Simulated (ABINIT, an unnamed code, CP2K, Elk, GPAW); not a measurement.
**The equilibrium volume of ScF3**

**What was measured.** The equilibrium volume of ScF3 (Pm-3m) is reported as 16.14 Å³/atom (arxiv:1612.02755). The runs below try to reproduce it.

Symmetry: Pm-3m, No. 221, cubic system. Conventional cell: a = 4.012 Å, b = 4.012 Å, c = 4.012 Å, α = 90.00°, β = 90.00°, γ = 90.00°. Around Sc (site symmetry m-3m) lie 6 F at 2.01 Å. F (site symmetry 4/mmm) is surrounded by 2 Sc at 2.01 Å.

```csv
rung,level,program and potentials,cutoff (eV),k mesh,smearing,task,core time,chip,equilibrium volume (Å³/atom),miss,notes
GGA,PBEsol,"unnamed code, all-electron LAPW, scalar-relativistic",-,7 × 7 × 7,fermi-dirac 0.05,equation of state,1.9 min,Arm Neoverse V1,16.25,+0.7 %,-
LDA,LDA,"unnamed code, all-electron LAPW, scalar-relativistic",-,7 × 7 × 7,fermi-dirac 0.05,equation of state,1.9 min,Arm Neoverse V1,15.68,-2.9 %,-
GGA + dispersion,BLYP+D3(zero damping),"GPAW, PAW data sets generated for this functional",800,6 × 6 × 6,fermi-dirac 0.05,equation of state,-,Arm Neoverse V1,16.62,+3.0 %,-
LDA,LDA,"ABINIT, PseudoDojo NC SR LDA v0.4.1 standard",1143,5 × 5 × 5,fermi-dirac 0.05,relaxation of cell and atoms,-,Intel Xeon 6975P-C Granite Rapids,15.65,-3.0 %,-
LDA,LDA,"CP2K, GTH_POTENTIALS Sc GTH-PADE-q11, F GTH-PADE-q7; TZVP-MOLOPT-PBE-GTH basis",-,7 × 7 × 7,fermi-dirac 0.026,equation of state,-,Arm Neoverse V1,15.68,-2.9 %,atomic basis
GGA + dispersion,BLYP+D4,"GPAW, PAW data sets generated for this functional",800,6 × 6 × 6,fermi-dirac 0.05,equation of state,-,Arm Neoverse V1,16.55,+2.5 %,-
GGA,BLYP,"GPAW, PAW data sets generated for this functional",800,6 × 6 × 6,fermi-dirac 0.05,equation of state,-,Arm Neoverse V1,16.91,+4.8 %,-
LDA,LDA,"GPAW, the program's PAW data sets (release 1.2.1) made for this functional, newer versions",800,6 × 6 × 6,fermi-dirac 0.05,equation of state,-,Arm Neoverse V1,15.61,-3.3 %,-
LDA,LDA,"GPAW, the program's PAW data sets (release 1.2.1) made for this functional",800,6 × 6 × 6,fermi-dirac 0.05,equation of state,-,Arm Neoverse V1,15.63,-3.2 %,-
LDA,LDA,"ABINIT, PseudoDojo NC SR LDA v0.4 stringent",980,5 × 5 × 5,fermi-dirac 0.05,relaxation of cell and atoms,-,Intel Xeon Platinum 8259CL Skylake/Cascade Lake,15.64,-3.1 %,-
LDA,LDA,"Elk, all-electron APW+lo, large basis",-,7 × 7 × 7,fermi-dirac 0.05,equation of state,-,AMD EPYC 9R45 Zen 5,15.69,-2.8 %,-
GGA,PBEsol,"Elk, all-electron APW+lo, large basis",-,7 × 7 × 7,fermi-dirac 0.05,equation of state,-,Arm Neoverse V2,16.25,+0.7 %,-
```

Times are single runs on shared hosts, so they are rough; meshes, cutoffs and the tasks' sizes weigh on the time. All rows: no spin polarisation. Smearing widths are in eV. Meshes differ between rows, which moves values too. Meshes are those of the run's cell of 4 atoms unless a note names another. Relaxations start from the cell shown or near it and stop with a little pressure left. Misses use the values as printed. Runs on faulty files, with rough fits or with known faults for this quantity aren't shown. PBE isn't shown for this crystal. No row holds spin-orbit coupling.

By rung: LDA 15.61 to 15.69; GGA 16.25 to 16.91; GGA + dispersion 16.55 to 16.62; LDA in atomic bases 15.68 (Å³/atom). Measured: 16.14 Å³/atom (arxiv:1612.02755). Closest, coarse meshes and atomic bases left aside, is PBEsol with the unnamed code, all-electron LAPW, scalar-relativistic (+0.7 %). The runs are for a static lattice, while measurements hold temperature and zero-point motion.
